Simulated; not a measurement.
LaTe under changes of volume

One of the cells (33.324 Å³/atom); the others are scaled copies at fixed shape and fractional positions:

```
La Te
1.0
     0.00000    3.21800    3.21800
     3.21800    0.00000    3.21800
     3.21800    3.21800    0.00000
La Te
1 1
Cartesian
  0.0000 0.0000 0.0000
  3.2180 3.2180 3.2180
```

* Program: an electronic-structure code
* Functional: PBEsol
* Potentials or basis: built-in PAW
* Cutoff: 420 eV (not typed: the program's choice for these potentials)
* k mesh: 7 × 7 × 7
* Occupations: fermi-dirac, width 0.05 eV
* Spin: no spin polarisation

```tsv
volume (Å³/atom)	energy over the lowest point (meV/atom)	pressure (GPa)
31.325	?	?
31.991	2.49	1.3
32.658	0.00	0.0
33.324	2.74	-1.2
33.991	10.14	-2.3
34.657	21.71	-3.2
35.324	36.99	-4.1
```

Task: What does the run at 31.325 Å³/atom give?

Result: Energy over the lowest point 10.82 meV/atom; pressure 2.8 GPa.

Worked out: A Birch-Murnaghan fit of order 3 (a polynomial in V^(-2/3)) to the other rows has its minimum at 32.63 Å³/atom with B0 = V·E''(V) = 62 GPa and B' = 4.6. It gives 10.84 meV/atom at 31.325 Å³/atom, against the run's 10.82, and -dE/dV = 2.8 GPa, against 2.8.

Energies are extrapolated to zero smearing.

Caveats: the PAW data sets come from PBE, with cores solved anew for the run's functional, which leaves a small shift of forces and pressure.

Timing: 7 timed runs behind this (PBEsol single point; inputs of 2 atoms) took 1.1 to 1.6 s of wall time each (median 1.2 s), on 2 threads of Arm Neoverse V1. Launch command: `dft run input.yaml --threads 2 --pin off --max-ram 5632MiB --backend cpu --events-out ev --progress --plain --runs-dir out`. The hosts were shared, and the program was a development build.
